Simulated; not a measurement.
## Relativity in BaCd

```
Ba Cd
1.0
     4.25197    0.00000    0.00000
     0.00000    4.25197    0.00000
     0.00000    0.00000    4.25197
Ba Cd
1 1
Direct
  0.00000 0.00000 0.00000
  0.50000 0.50000 0.50000
```

Atoms are numbered in the order listed.

Structure from Materials Project entry mp-527 (possibly hypothetical), not relaxed further.

One fixed cell is solved with PBEsol by full-potential LAPW under different relativistic treatments. Pressure is positive in compression.

The runs use a Γ-centred 9×9×9 k mesh, Fermi–Dirac smearing of 0.08 eV, basis error target 1 meV/atom, no spin polarisation.

```
                                             setting  P (GPa)
                                 scalar-relativistic    -1.55
                                    non-relativistic    -0.82
                            with spin–orbit coupling    -1.59
                   scalar-relativistic, point nuclei    -1.55
scalar-relativistic, inner shells corrected to Dirac    -1.55
```

Timing: 5 timed runs behind this (inputs of 2 atoms) took 7.2 to 91 s of wall time each (median 9.6 s), on one thread (processor not recorded). The program was a development build.
